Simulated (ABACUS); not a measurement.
**NbB2 under changes of volume**

One of the cells (9.089 Å³/atom); the others are scaled copies at fixed shape and fractional positions:

```
Nb B
1.0
     3.08600    0.00000    0.00000
    -1.54300    2.67255    0.00000
     0.00000    0.00000    3.30600
Nb B
1 2
Direct
  0.00000 0.00000 0.00000
  0.66667 0.33333 0.50000
  0.33333 0.66667 0.50000
```

```yaml
Program: ABACUS 3.10.1
Functional: PBE
Potentials_or_basis: PseudoDojo NC SR 0.4.1 PBE standard
Cutoff: 1361 eV
Density_cutoff: 5442 eV
Basis: DZP LCAO (the cutoffs set its grid)
k_mesh: 10 × 10 × 8
Occupations: fermi-dirac, width 0.05 eV
Spin: no spin polarisation
```

```tsv
volume (Å³/atom)	energy over the lowest point (meV/atom)	pressure (GPa)
8.543	?	?
8.725	36.57	21.2
8.907	16.75	13.9
9.089	4.79	7.3
9.271	0.00	1.3
9.452	1.71	-4.2
9.634	9.30	-9.1
```

Task: What does the run at 8.543 Å³/atom give?

Result: Energy over the lowest point 65.05 meV/atom; pressure 29.2 GPa.

Worked out: A Birch-Murnaghan fit of order 3 (a polynomial in V^(-2/3)) to the other rows has its minimum at 9.31 Å³/atom with B0 = V·E''(V) = 287 GPa and B' = 3.9 at fixed shape and positions, which overstates the stiffness. It gives 65.09 meV/atom at 8.543 Å³/atom, against the run's 65.05, and -dE/dV = 29.2 GPa, against 29.2.

Energies are extrapolated to zero smearing.

Caveats: the atomic orbitals were generated for these runs and aren't a published set; the basis of atomic orbitals isn't converged, which shifts pressures, moduli and gaps.

Run times: 7 timed runs behind this (PBE equation of state; inputs of 3 atoms) needed 8.5 to 9.7 s of wall time each (median 9.6 s), on 4 MPI ranks of Intel Xeon at 2.6 GHz (Ice Lake). Launch command: `OMP_NUM_THREADS=1 mpirun -np 4 abacus > log`. The hosts were shared, so the times are rough.
